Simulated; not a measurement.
## BaAu2: all-electron results

```
CELL_PARAMETERS angstrom
4.86043 0.00000 0.00000
-2.43021 4.20926 0.00000
0.00000 0.00000 4.21406
ATOMIC_POSITIONS crystal
Ba 0.00000 0.00000 0.00000
Au 0.66667 0.33333 0.50000
Au 0.33333 0.66667 0.50000
```

Atom numbers follow the list: Ba1, Au2, Au3.

The conventional cell has a = 4.860 Å, b = 4.860 Å, c = 4.214 Å, α = 90.00°, β = 90.00°, γ = 120.00°. Ba (atom 1) has 12 Au at 3.51 Å as nearest neighbours. Au (atom 2) has 3 Au at 2.81 Å as nearest neighbours.

Structure from Materials Project entry mp-30363 (possibly hypothetical), not relaxed further.

Spin–orbit coupling is left out, though it moves levels of the heavy atoms by tenths of an eV or more.

Levels of theory: DFT, LDA, all-electron LAPW, scalar-relativistic; DFT, LDA, PAW with the program's default frozen-core files, scalar-relativistic.

For LAPW: a Γ-centred 8×8×8 k mesh, Fermi–Dirac smearing of 0.05 eV, basis error target 1 meV/atom, no spin polarisation. PAW takes a cutoff of 420 eV at this cell (files made with PBE, cores remade for this functional). The runs share mesh, smearing and spin set-up. Values come from LAPW unless marked.

* Bader charges (from the PAW run): Ba1 +1.32, Au2 -0.66 e
* Löwdin charges (with 0.49 e of the cell spilling out of the atomic basis, so their sizes and signs hang on that basis): Ba1 1.24, Au2 -0.38 e
* Pressure at this cell: -4.92 GPa
* Volume per atom: 28.74 Å³

Task: Predict this quantity. Stress xx, yy, zz (compression positive).

Result: -5.52, -5.52, -3.73 GPa.

Task: Give the computed value. Density of states at the Fermi level (0.2 eV bin).

Result: 0.61 states/eV per cell.

Task: Band gap: what does the calculation give?

Result: none: bands cross the Fermi level, a metal.

Cost: of two timed runs behind this (inputs of 3 atoms), the shorter took 24 s of wall time and the longer 94 s, on one thread (processor not recorded). The program was a development build.
